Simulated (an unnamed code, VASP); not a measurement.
One calculation of MgSi, two programs

```xyz
4
Lattice="1.5025 -5.4260 0.0000 1.5025 5.4260 0.0000 0.0000 0.0000 4.3402" Properties=species:S:1:pos:R:3 pbc="T T T"
Si    1.5025   -0.7666    3.2551
Si    1.5025    0.7666    1.0850
Mg    1.5025    3.5987    1.0850
Mg    1.5025   -3.5987    3.2551
```

The cell comes from a database or a generator and needn't be the stable form of this composition.

Alike in both runs: task single point; functional PBEsol; k mesh 9 × 9 × 6; occupations fermi-dirac, width 0.05 eV; no spin polarisation.

```csv
,VASP,unnamed code
version,VASP 6.6.1,unnamed code
potentials or method,"VASP PAW PBE potentials, release 64 (Si, Mg)",unnamed-code PAW
plane-wave cutoff (eV),520,420
valence electrons in the cell,12,28
```

```csv
,VASP,unnamed code,unnamed code less VASP
gap on the k mesh at the Fermi level (eV),none,none,-
pressure (GPa),-1.4,-1.4,+0.03
largest component of the traceless stress (GPa),0.77,0.76,-0.015
rms of the force components (eV/Å),0.094,0.095,+0.0008
```

Atom by atom the forces differ by 0.002 eV/Å (rms over components). A gap of «none» marks a metal or a gap that the smearing closes. The functional is the same, so the differences come from potentials, cutoffs and numerics. The two sets of potentials don't hold the same shells in valence.

Caveats: the PAW data sets were made with another functional, which shifts forces and pressure a little (VASP); the PAW data sets come from PBE, with cores solved anew for the run's functional, which leaves a small shift of forces and pressure (unnamed code).

Run times:

- unnamed code: 4.1 s of wall time on 1 thread of an Intel Xeon at 2.3 GHz, started by `dft run input.yaml --threads 1 --pin off --max-ram 3584MiB --backend cpu --events-out ev --progress --plain --runs-dir out`.

Each run was timed once on a shared host, so it is rough. A time includes anything else that the run computed. The unnamed code was a development build. These times show the scale of the cost.
